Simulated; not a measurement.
In2Au:

```
Au In
1.0
     0.00000    3.25100    3.25100
     3.25100    0.00000    3.25100
     3.25100    3.25100    0.00000
Au In
1 2
Direct
  0.00000 0.00000 0.00000
  0.75000 0.75000 0.75000
  0.25000 0.25000 0.25000
```

* Program: an electronic-structure code
* Task: relaxation of cell and atoms
* Functional: revPBE
* Dispersion: D4
* Potentials or basis: built-in PAW
* Cutoff: 420 eV (not typed: the program's choice for these potentials)
* k mesh: 7 × 7 × 7
* Occupations: fermi-dirac, width 0.05 eV
* Spin: no spin polarisation

At the start: volume 22.91 Å³/atom.

Question: Where does the relaxation end?

Answer: It ends after 5 steps and the volume is 24.02 Å³/atom (+4.8 %); space group Fm-3m (No. 225, to 0.05 Å).

Step by step:
```
step  energy change (eV)  largest force (eV/Å)  volume (Å³)
   1              0.0000                0.0000        68.72
   2             -0.0206                0.0000        73.68
   3             -0.0275                0.0000        72.15
   4             -0.0276                0.0000        72.05
   5             -0.0289                0.0000        72.05
```

Final structure:
```
Au In
1.0
     0.00000    3.30265    3.30265
     3.30265    0.00000    3.30265
     3.30265    3.30265    0.00000
Au In
1 2
Direct
  0.00000 0.00000 0.00000
  0.75000 0.75000 0.75000
  0.25000 0.25000 0.25000
```

Caveat: the plane-wave basis is chosen anew once the cell has moved, so the energies of steps on either side of that aren't comparable; the PAW data sets come from PBE, with cores solved anew for the run's functional, which leaves a small shift of forces and pressure.

Timing: the revPBE+D4 cell relaxation behind this (3 atoms in its input) took 3.2 s on 2 threads of Intel Xeon Platinum 8488C (Sapphire Rapids), with a peak memory of 0.44 GiB. Command: `dft run input.yaml --threads 2 --pin off --max-ram 5632MiB --backend cpu --events-out ev --progress --plain --runs-dir out`. The host was shared, so the time is rough. The program was a development build.
